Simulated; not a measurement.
## ZnGeP2: vacancy migration on the P sublattice

All numbers below come from DFT PBE, scalar-relativistic, plane waves, PAW. Cutoff 420 eV, Γ-centred 4×4×4 k-points, Gaussian smearing of 0.05 eV. No spin polarisation.

The perfect supercell:

```yaml
crystal:
  lattice:
    - [-2.75008, -2.75008, 5.42203]
    - [-2.75008, -2.75008, -5.42203]
    - [5.50016, -5.50016, 0.00000]
  atoms:
    - { symbol: Zn, position: [0.50000, 0.50000, 0.50000] }
    - { symbol: Zn, position: [0.00000, 0.00000, 0.00000] }
    - { symbol: Zn, position: [0.50000, 0.00000, 0.25000] }
    - { symbol: Zn, position: [0.00000, 0.50000, 0.75000] }
    - { symbol: Ge, position: [0.00000, 0.00000, 0.50000] }
    - { symbol: Ge, position: [0.50000, 0.50000, 0.00000] }
    - { symbol: Ge, position: [0.50000, 0.00000, 0.75000] }
    - { symbol: Ge, position: [0.00000, 0.50000, 0.25000] }
    - { symbol: P, position: [0.37331, 0.12331, 0.50169] }
    - { symbol: P, position: [0.87331, 0.62331, 0.00169] }
    - { symbol: P, position: [0.87669, 0.12669, 0.25169] }
    - { symbol: P, position: [0.37669, 0.62669, 0.75169] }
    - { symbol: P, position: [0.87669, 0.62669, 0.49831] }
    - { symbol: P, position: [0.37669, 0.12669, 0.99831] }
    - { symbol: P, position: [0.87331, 0.12331, 0.74831] }
    - { symbol: P, position: [0.37331, 0.62331, 0.24831] }
```

Atom 9 (P) is removed, leaving a vacancy of charge +3 (uniform background), and atom 11 jumps 3.85 Å into it. The vacancy and the half-way point are each relaxed at fixed cell, keeping their symmetry. The supercell is small, and one in 8 of its P atoms is missing.

(1) How high does the half-way point lie?

## Answers

(1) Symmetry doesn't hold the atom half-way in this supercell: it slides off along the path as the atoms relax and falls back to its own site, so this start gives no barrier.

Cost: 2 runs of about 61 core-minutes in all, on Arm Neoverse V2 (shared hosts).